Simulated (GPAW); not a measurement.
# Si in GPAW: the effect of strain

Si:

```
Si
1.0
     0.00000    2.72185    2.72185
     2.66741    0.00000    2.72185
     2.66741    2.72185    0.00000
Si
2
Direct
  0.50000 0.50000 0.50000
  0.75000 0.75000 0.75000
```

The cell isn't the ideal one: strain = -0.02.

Alike in all runs:

| Item | Value |
| --- | --- |
| Program | GPAW 26.7.0 |
| Task | relaxation of the atoms |
| Functional | PBE |
| Potentials or basis | GPAW PAW data sets (gpaw-data 1.2.1) |
| Cutoff | 600 eV |
| Basis | pw |
| k mesh | 8 × 8 × 8 |
| Occupations | fermi-dirac, width 0.05 eV |
| Spin | no spin polarisation |
| Maxiter | 150 |
| Optimizer | BFGS |
| Fmax | 0.02 eV/Å |
| Max steps | 60 |
| Convergence | density=1e-05 forces=0.0001 |

Each run relaxes the cell or the atoms first.

```csv
strain,gap on the mesh (eV)
-0.02,0.37
-0.04,0.12
0,?
```

Question: What does the run with strain 0 give?

Answer: gap on the mesh 0.62 eV.

Caveats: the density grid can change from cell to cell, which puts small steps into energies and stress; the relaxation stopped at its first step, so nothing moved; the real-space grid changes only in steps as the cell moves.

A k mesh can miss the band edges.

Timing: 3 timed runs behind this (PBE relaxation; inputs of 2 atoms) took 10 to 18 s of wall time each, on one thread of Arm Neoverse V1 or Arm Neoverse V2. The hosts were shared with other jobs, which can slow a run.
